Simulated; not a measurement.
Write the native input for the program that does the following.

| Quantity | Value |
| --- | --- |
| Task | relaxation of cell and atoms |
| Functional | r2SCAN |
| Dispersion | rVV10 |
| Potentials or basis | built-in PAW |
| Cutoff | 500 eV (not typed: the program's choice for these potentials) |
| k mesh | 7 × 7 × 7 |
| Occupations | fermi-dirac, width 0.05 eV |
| Spin | no spin polarisation |

The system is CaGe2Pd2.

```
Pd Ge Ca
1.0
    -2.15458    2.15458    5.05605
     2.15458   -2.15458    5.05605
     2.15458    2.15458   -5.05605
Pd Ge Ca
2 2 1
Direct
  0.25000 0.75000 0.50000
  0.75000 0.25000 0.50000
  0.62379 0.62379 0.00000
  0.37621 0.37621 0.00000
  0.00000 0.00000 0.00000
```

The cell is a database's computed one.

One way to write it, as run:

input.yaml

```yaml
crystal:
  lattice:
    - [-2.1545804327, 2.1545804327, 5.0560525547]
    - [2.1545804327, -2.1545804327, 5.0560525547]
    - [2.1545804327, 2.1545804327, -5.0560525547]
  atoms:
    - { symbol: Pd, position: [0.25, 0.75, 0.5] }
    - { symbol: Pd, position: [0.75, 0.25, 0.5] }
    - { symbol: Ge, position: [0.6237858, 0.6237858, 0.0] }
    - { symbol: Ge, position: [0.3762142, 0.3762142, 0.0] }
    - { symbol: Ca, position: [0.0, 0.0, 0.0] }
hamiltonian:
  xc: r2scan
  pseudopotentials: { kind: paw }
  dispersion: rvv10
kpoints:
  mp_grid: { grid: [7, 7, 7] }
scf:
  occupations: { method: fermi_dirac, width: 0.05 }
output:
  forces: true
  stress: true
  eigenvalues: true
relax:
  f_tol: 0.01
  max_steps: 40
  cell: { stress_tol: 0.05 }
```

Potentials or basis: built-in PAW.

Command:

```bash
$ dft run input.yaml --threads 2 --pin off --max-ram 5632MiB --backend cpu --events-out ev --progress --plain --runs-dir out
```

It gave:

```json
{
 "Relaxed volume": "18.50 Å³/atom",
 "Relaxed cell": "a = 5.897 Å, b = 5.897 Å, c = 5.897 Å, α = 137.51°, β = 137.51°, γ = 61.66°",
 "Space group after relaxing (to 0.05 Å)": "I4/mmm (No. 139)",
 "Energy gained by relaxing": "1.4 meV/atom",
 "Ionic steps": "5",
 "Pressure after relaxing": "0.0 GPa",
 "Band gap on the k mesh": "none (metal or under the smearing width)"
}
```

Caveat: the plane-wave basis is chosen anew once the cell has moved, so the energies of steps on either side of that aren't comparable; pairwise dispersion overbinds metals, which lowers pressure and volume; the PAW data sets come from PBE, with cores solved anew for the run's functional, which leaves a small shift of forces and pressure.

It took 72 s on 2 threads of Arm Neoverse V2, on a shared host, peak memory 1.1 GiB.
